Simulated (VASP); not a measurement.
# HgSe (F-43m) in VASP: a series of runs, part 2 of 2

VASP 6.6.1.

### Step 4. Optical spectrum, PBE

INCAR reads:

```
PREC = Accurate ; ENCUT = 520
EDIFF = 1E-6 ; ISMEAR = 0
SIGMA = 0.03 ; LREAL = F
LASPH = T ; NELM = 80
ALGO = Normal ; ISIF = 2
LWAVE = F ; LCHARG = F
GGA = PE ; LOPTICS = T
NBANDS = 57 ; NEDOS = 2000
CSHIFT = 0.05 ; KPAR = 4
```

KPOINTS reads:

```
regular mesh
0
Gamma
  10 10 10
```

POSCAR reads:

```
HgSe                                    
1.0
    0.0000000000      3.0728100868      3.0728100868
    3.0728100868      0.0000000000      3.0728100868
    3.0728100868      3.0728100868      0.0000000000
  Hg              Se            
     1     1
Direct
     0.0000000000000000    0.0000000000000000    0.0000000000000000
     0.2500000000000000    0.2500000000000000    0.2500000000000000
```

Potentials or basis: VASP PAW PBE potentials, release 64 (Hg, Se).

Run with:

```bash
$ cat potpaw_PBE.64/Hg/POTCAR potpaw_PBE.64/Se/POTCAR > POTCAR
$ mpirun -np 4 vasp_std > vasp.out
```

OUTCAR:

```text
PREC = Accurate
   ENCUT = 520
   EDIFF = 1E-6
   ISMEAR = 0
   LREAL = F
   LASPH = T
   NELM = 80
   ISIF = 2
   GGA = PE

 ion  position               nearest neighbor table
   1  0.000  0.000  0.000-   2 2.66   2 2.66   2 2.66   2 2.66
   2  0.250  0.250  0.250-   1 2.66   1 2.66   1 2.66   1 2.66

  LATTYP: Found a face centered cubic cell.
 ALAT       =     6.1456201736

  Lattice vectors:
[... 916 lines left out ...]
     2.92942     5.68285     5.68285     5.68285     0.00000    -0.00000     0.00000
     3.66177     4.27710     4.27710     4.27710     0.00000     0.00000     0.00000
[... 92 lines left out ...]
    71.77078     0.90394     0.90394     0.90394     0.00000     0.00000     0.00000
    72.50314     0.90634     0.90634     0.90634     0.00000     0.00000     0.00000

  frequency dependent IMAGINARY DIELECTRIC FUNCTION (independent particle, no local field effects) current-current
     E(ev)      X         Y         Z        XY        YZ        ZX
  --------------------------------------------------------------------------------------------------------------
     0.00000    44.47101    44.47101    44.47101    -0.00000    -0.00000     0.00000
     0.73235     3.56004     3.56004     3.56004     0.00000    -0.00000     0.00000
     1.46471     3.63744     3.63744     3.63744    -0.00000    -0.00000    -0.00000
     2.19706     6.34939     6.34939     6.34939     0.00000     0.00000     0.00000
     2.92942     6.02439     6.02439     6.02439    -0.00000     0.00000    -0.00000
     3.66177     5.63059     5.63059     5.63059    -0.00000    -0.00000    -0.00000
[... 92 lines left out ...]
    71.77078     0.00003     0.00003     0.00003     0.00000    -0.00000    -0.00000
    72.50314     0.00003     0.00003     0.00003     0.00000    -0.00000    -0.00000

  frequency dependent      REAL DIELECTRIC FUNCTION (independent particle, no local field effects) current-current
     E(ev)        X           Y           Z          XY          YZ          ZX
  --------------------------------------------------------------------------------------------------------------
     0.00000    17.04916    17.04916    17.04916     0.00000    -0.00000     0.00000
     0.73235     7.46663     7.46663     7.46663    -0.00000     0.00000    -0.00000
     1.46471    10.08722    10.08722    10.08722     0.00000     0.00000     0.00000
     2.19706     9.98491     9.98491     9.98491     0.00000     0.00000     0.00000
     2.92942     5.49157     5.49157     5.49157    -0.00000    -0.00000    -0.00000
     3.66177     4.13208     4.13208     4.13208    -0.00000    -0.00000    -0.00000
[... 92 lines left out ...]
    71.77078     0.90395     0.90395     0.90395    -0.00000     0.00000    -0.00000
    72.50314     0.90634     0.90634     0.90634    -0.00000     0.00000    -0.00000
```

OSZICAR:

```text
N       E                     dE             d eps       ncg     rms          rms(c)
DAV:   1     0.157835431380E+03    0.15784E+03   -0.59873E+03  5406   0.281E+02
DAV:   2     0.526350567914E+01   -0.15257E+03   -0.11882E+03  6197   0.988E+01
DAV:   3    -0.432268861963E+01   -0.95862E+01   -0.94290E+01  6510   0.279E+01
DAV:   4    -0.436341385151E+01   -0.40725E-01   -0.40715E-01  6212   0.185E+00
DAV:   5    -0.436345356830E+01   -0.39717E-04   -0.39716E-04  6371   0.534E-02    0.744E+00
DAV:   6    -0.407336992032E+01    0.29008E+00   -0.96462E-02  6540   0.276E+00    0.577E+00
DAV:   7    -0.405797270256E+01    0.15397E-01   -0.17049E-02  6467   0.467E-01    0.273E+00
DAV:   8    -0.405705261073E+01    0.92009E-03   -0.74710E-03  6211   0.307E-01    0.225E-01
DAV:   9    -0.405697694373E+01    0.75667E-04   -0.18980E-04  6468   0.603E-02    0.102E-01
DAV:  10    -0.405701476438E+01   -0.37821E-04   -0.38363E-05  6155   0.165E-02    0.294E-02
DAV:  11    -0.405702431400E+01   -0.95496E-05   -0.32104E-06  6292   0.546E-03    0.372E-03
DAV:  12    -0.405702543931E+01   -0.11253E-05   -0.49691E-07  6244   0.190E-03    0.152E-03
DAV:  13    -0.405702543958E+01   -0.27171E-09   -0.71322E-08  5812   0.758E-04
   1 F= -.40570254E+01 E0= -.40570023E+01  d E =-.462794E-04
 imaginary and real dielectric function
```

It took 16 s on 4 MPI ranks of Intel Xeon Platinum 8488C (Sapphire Rapids), shared host; peak memory 0.31 GiB.

What came out:

```
Free energy            : -4.0570 eV
Pressure               : 3.0 GPa
Band gap on the k mesh : none (metal or under the smearing width)
```

Levels at points of the mesh, in eV from the Fermi level:
```tsv
k point	band 7	band 8	band 9	band 10	band 11	band 12
(0.00, 0.00, 0.00)	-0.99	-0.01	-0.01	-0.01	5.52	5.52
(0.50, 0.00, 0.00)	-5.31	-0.92	-0.92	1.10	6.26	6.26
(0.50, 0.50, 0.00)	-4.95	-2.18	-2.18	2.74	3.06	8.40
```

Dielectric function (mean over the directions given):
```tsv
energy (eV)	real part	imaginary part
0.29	19.45	1.08
0.95	15.61	4.63
1.61	15.48	3.67
2.27	8.40	8.94
3.00	3.82	8.90
3.66	4.28	5.54
4.32	8.37	7.57
4.98	3.64	6.55
5.71	2.51	7.82
6.37	4.10	4.71
7.03	-0.69	6.93
7.76	-1.87	4.74
8.42	-0.97	2.93
9.08	-1.10	2.44
9.74	-1.77	1.79
10.47	-0.52	1.53
11.13	-0.51	0.89
11.79	-0.49	1.17
12.45	0.07	1.56
13.18	-0.42	1.08
13.84	0.00	0.71
14.50	0.07	0.69
15.23	0.14	0.80
15.89	0.21	0.68
16.55	0.35	0.46
17.21	0.66	0.47
17.94	0.72	0.89
18.60	0.43	0.91
19.26	0.45	0.70
19.99	0.36	0.46
```

Caveat: independent-particle spectra lack excitons; the intraband (Drude) part of a metal's response may be missing. Spin-orbit coupling is left out, which matters for the levels of Hg.

### Step 5. Overview

```csv
task,level,spin,gap on the mesh (eV)
band structure,TB-mBJ,off,0.05
band structure,TB-mBJ,"SOC, no magnetisation",-
optical spectrum,PBE,off,none
```

Alike in all rows: potentials or basis VASP PAW PBE potentials, release 64 (Hg, Se); cell as given; k mesh 10 × 10 × 10; cutoff (eV) 520; smearing gaussian 0.03 eV.

Caveats: the PAW data sets were made with another functional, which shifts forces and pressure a little (some runs); spin-orbit coupling is left out, which moves the levels of the heavy elements (some runs); independent-particle spectra lack excitons (some runs); the intraband (Drude) part of a metal's response may be missing (some runs).

Total energies depend on the potentials used, so only differences within one code and one set of settings carry meaning.
